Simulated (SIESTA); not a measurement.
# ZrSiO4 (Zircon) (I4_1/amd) in SIESTA: reference runs, part 2 of 2

SIESTA 5.4.2. The steps go on from the part before.

### Step 3. Single point, PBE (atoms moved at random, drawn with an rms of 0.05 Å)

File ZrSiO4.fdf:

```
SystemName                      Zircon
SystemLabel                     ZrSiO4
NumberOfSpecies                 3
NumberOfAtoms                   12
%block ChemicalSpeciesLabel
  1  40 Zr
  2  14 Si
  3   8 O
%endblock ChemicalSpeciesLabel

LatticeConstant                 1.0 Ang
%block LatticeVectors
    -3.3035000000     3.3035000000     2.9910000000
     3.3035000000    -3.3035000000     2.9910000000
     3.3035000000     3.3035000000    -2.9910000000
%endblock LatticeVectors
AtomicCoordinatesFormat         Ang
%block AtomicCoordinatesAndAtomicSpecies
    -0.0207195520    -0.0132140000    -0.0139679700  1
     0.0236629705     3.2659821505     1.4489151750  1
     0.0065376265    -0.0009084625     2.9555895510  2
     3.3344769195     0.0066961945     1.4584803930  2
     2.0767783100     3.3215503240     1.0848177540  3
     3.3293399770    -1.2190707840     2.5816936140  3
     1.2194308655    -0.0004525795     4.0665785550  3
     3.3169551555     1.3083214435     2.5940793450  3
     2.1135726930     0.0336032020     0.4188117840  3
     0.0260150625     1.2434010615     1.9161033930  3
     4.5713370510     0.0076046570     0.3573586980  3
     3.3519359170     2.1311605270    -1.0604231580  3
%endblock AtomicCoordinatesAndAtomicSpecies

%block kgrid.MonkhorstPack
    6   0   0  0.0
    0   6   0  0.0
    0   0   6  0.0
%endblock kgrid.MonkhorstPack
XC.Functional                   GGA
XC.Authors                      PBE
PAO.BasisSize                   DZP
PAO.EnergyShift                 0.002 Ry
Mesh.Cutoff                     800 Ry
OccupationFunction              FD
ElectronicTemperature           0.05 eV
MaxSCFIterations                120
SCF.MustConverge                false
SCF.Mixer.Method                Pulay
SCF.Mixer.Weight                0.25
SCF.Mixer.History               8
SCF.DM.Tolerance                5.0e-05
SCF.H.Tolerance                 1.0e-03 eV
WriteForces                     true
Charge.Mulliken                 end
```

Potentials or basis: PseudoDojo 0.4 standard (PBE files), DZP (energy shift 0.002 Ry).

Started as:

```sh
> siesta ZrSiO4.fdf > ZrSiO4.out 2>&1
```

ZrSiO4.out:

```text
Version         : 5.4.2

                           ***********************
                           *  WELCOME TO SIESTA  *
                           ***********************

 NOTE: Siesta V5 introduces some new defaults for basis-set generation
 NOTE: which might lead to slightly different numerical results.
 NOTE: Please see the manual for full details and compatibility measures.

reinit: Reading from file ZrSiO4.fdf

reinit: -----------------------------------------------------------------------
reinit: System Name: Zircon
reinit: -----------------------------------------------------------------------
reinit: System Label: ZrSiO4
reinit: -----------------------------------------------------------------------

initatom: Reading input for the pseudopotentials and atomic orbitals ----------
Species number:   1 Atomic number:   40 Label: Zr
Species number:   2 Atomic number:   14 Label: Si
Species number:   3 Atomic number:    8 Label: O

Ground state valence configuration (from tables):   5s02  5p00  4d02  4f00
Ground state valence configuration (from tables):   3s02  3p02  3d00  4f00
Ground state valence configuration (from tables):   2s02  2p04  3d00  4f00

---- Processing specs for species: Zr
Reading pseudopotential information in PSML from:
  Zr.psml
PSML file version: 1.1
Using libxc ids:  101 130
GGA--PBE XC_GGA_X_PBE--XC_GGA_C_PBE pb
Semicore shell(s) with  8 electrons included in the valence for Zr

---- Processing specs for species: Si
Reading pseudopotential information in PSML from:
  Si.psml
PSML file version: 1.1
Using libxc ids:  101 130
GGA--PBE XC_GGA_X_PBE--XC_GGA_C_PBE pb

---- Processing specs for species: O
Reading pseudopotential information in PSML from:
  O.psml
PSML file version: 1.1
Using libxc ids:  101 130
GGA--PBE XC_GGA_X_PBE--XC_GGA_C_PBE pb

---- Pseudopotential check for Zr

Pseudized shells:
4s( 2.00) rc: 1.55
4p( 6.00) rc: 1.55
4d( 2.00) rc: 1.50
Valence configuration for ps generation: 4s:4p:4d:5s: Total charge:  12.000000
Semicore shell(s): 4s 4p
Fallback to non-perturbative polarization scheme for Zr
Please see the manual if this is not desired in principle

---- Pseudopotential check for Si

Pseudized shells:
3s( 2.00) rc: 1.60
[... 800 lines left out ...]
siesta:      2   -0.611339    1.064809    0.669880
siesta:      3   -0.055645    1.368729    2.554631
siesta:      4    0.411936    0.796008    1.388853
siesta:      5    0.730054    0.069078   -0.952887
siesta:      6    0.118360    1.116935   -0.870267
siesta:      7    0.068477    0.137221   -0.097246
siesta:      8    0.176725   -3.065096   -1.517310
siesta:      9   -0.441401   -0.025642   -0.504736
siesta:     10   -0.198208    0.188540   -0.215703
siesta:     11   -1.279102    0.039394    1.197817
siesta:     12   -0.211612   -2.473307   -1.727355
siesta: ----------------------------------------
siesta:    Tot    0.000979    0.000727   -0.000754

siesta: Stress tensor (static) (eV/Ang**3):
siesta:    -0.054606    0.000182   -0.008177
siesta:     0.000182   -0.064348   -0.006438
siesta:    -0.008177   -0.006438   -0.069050

siesta: Cell volume =        130.564475 Ang**3

siesta: Pressure (static):
siesta:                Solid            Molecule  Units
siesta:           0.00068254          0.00084169  Ry/Bohr**3
siesta:           0.06266823          0.07728043  eV/Ang**3
siesta:         100.40557726        123.81689759  kBar

Basis Enthalpy Calculation:
    Basis Pressure for species 1(Zr) :      0.2000000 GPa
    Basis Pressure for species 2(Si) :      0.2000000 GPa
    Basis Pressure for species 3(O) :      0.2000000 GPa

    Orbital volume contribution        =           9.267162 eV
    (Free)E + p_basis*V_orbitals       =       -6591.311080 eV
    (Free)Eharris+ p_basis*V_orbitals  =       -6591.311080 eV

mulliken: Atomic and Orbital Populations:

Species: Zr
Atom  Qatom  Qorb
               4s      5s      5s      4py     4pz     4px     5py     5pz
               5px     4dxy    4dyz    4dz2    4dxz    4dx2-y2 4dxy    4dyz
               4dz2    4dxz    4dx2-y2
   1 10.016   1.924   0.101   0.186   1.957   1.948   1.957   0.172   0.193
              0.179   0.148   0.114  -0.081   0.120   0.361   0.127   0.162

              0.301   0.159  -0.011
   2 10.026   1.923   0.119   0.169   1.953   1.947   1.956   0.192   0.193
              0.186   0.166   0.135  -0.085   0.108   0.333   0.107   0.154

              0.302   0.162   0.007

Species: Si
Atom  Qatom  Qorb
               3s      3s      3py     3pz     3px     3py     3pz     3px
               3Pdxy   3Pdyz   3Pdz2   3Pdxz   3Pdx2-y2
   3  3.788   0.698   0.218   0.154   0.208   0.208   0.324   0.377   0.272
              0.239   0.285   0.293   0.293   0.217
   4  3.661   0.643   0.256   0.204   0.245   0.150   0.262   0.345   0.313
              0.218   0.277   0.271   0.273   0.206

Species: O
Atom  Qatom  Qorb
               2s      2s      2py     2pz     2px     2py     2pz     2px
               3Pdxy   3Pdyz   3Pdz2   3Pdxz   3Pdx2-y2
   5  6.581   1.895  -0.090   1.934   1.477   1.295  -0.201   0.063   0.189
              0.003   0.002   0.005   0.007   0.003
   6  6.587   1.896  -0.088   1.337   1.443   1.926   0.157   0.089  -0.193
              0.004   0.007   0.005   0.002   0.003
   7  6.580   1.875  -0.076   1.919   1.460   1.333  -0.191   0.080   0.161
              0.003   0.001   0.005   0.006   0.003
   8  6.604   1.935  -0.111   1.247   1.553   1.954   0.213   0.010  -0.218
              0.003   0.006   0.005   0.002   0.003
   9  6.539   1.843  -0.056   1.857   1.436   1.264  -0.142   0.098   0.218
              0.004   0.002   0.005   0.007   0.003
  10  6.543   1.864  -0.074   1.191   1.482   1.881   0.273   0.068  -0.162
              0.004   0.006   0.005   0.002   0.003
  11  6.566   1.895  -0.091   1.915   1.474   1.221  -0.183   0.066   0.248
              0.004   0.002   0.006   0.007   0.003
  12  6.509   1.802  -0.035   1.271   1.379   1.811   0.222   0.146  -0.108
              0.005   0.007   0.005   0.002   0.003

mulliken: Qtot =       80.000

Mulliken Atomic Populations:
Atom #   charge [q] valence [e]  Species
     1     1.983753   10.016247  Zr
     2     1.973523   10.026477  Zr
     3     0.212256    3.787744  Si
     4     0.339270    3.660730  Si
     5    -0.580634    6.580634  O
     6    -0.586895    6.586895  O
     7    -0.579641    6.579641  O
     8    -0.603580    6.603580  O
     9    -0.539434    6.539434  O
    10    -0.543178    6.543178  O
    11    -0.566112    6.566112  O
    12    -0.509328    6.509328  O
 Total    -0.000000

Job completed
```

Hardware: 1 thread of Arm Neoverse V1, shared host.

What came out:

- Free energy: -6600.5782 eV
- Pressure: 10.0 GPa
- Largest force: 3.425 eV/Å
- Band gap on the k mesh: 4.47 eV, indirect (least direct gap 4.73 eV)

Forces on the atoms (eV/Å):
```
Zr   1.293  0.784  0.074
Zr  -0.611  1.065  0.670
Si  -0.056  1.369  2.555
Si   0.412  0.796  1.389
O    0.730  0.069 -0.953
O    0.118  1.117 -0.870
O    0.068  0.137 -0.097
O    0.177 -3.065 -1.517
O   -0.441 -0.026 -0.505
O   -0.198  0.189 -0.216
O   -1.279  0.039  1.198
O   -0.212 -2.473 -1.727
```

Levels at points of the mesh, in eV from the valence-band top:
```csv
k point,band 37,band 38,band 39,band 40,band 41,band 42,band 43,band 44
"(0.00, 0.00, 0.00)",-0.65,-0.61,-0.55,0.00,4.73,5.04,5.15,5.24
"(0.50, 0.00, 0.00)",-0.94,-0.92,-0.26,-0.23,4.69,4.94,5.48,5.66
"(0.00, 0.50, 0.00)",-0.98,-0.82,-0.26,-0.22,4.72,4.95,5.53,5.64
"(0.50, 0.50, 0.00)",-0.96,-0.84,-0.68,-0.56,4.52,4.66,5.41,5.46
"(0.00, 0.00, 0.50)",-1.00,-0.91,-0.67,-0.54,4.51,4.67,5.40,5.48
"(0.50, 0.00, 0.50)",-1.03,-0.84,-0.30,-0.25,4.65,5.05,5.52,5.62
"(0.00, 0.50, 0.50)",-1.01,-0.91,-0.33,-0.21,4.71,4.93,5.60,5.73
"(0.50, 0.50, 0.50)",-1.15,-1.09,-0.92,-0.85,5.26,5.42,5.47,5.50
```

Caveat: semicore shells carry a single zeta, which can move pressures by several GPa and volumes by a few percent; the basis of atomic orbitals isn't converged, which shifts pressures, moduli and gaps. A k mesh can miss the band edges.
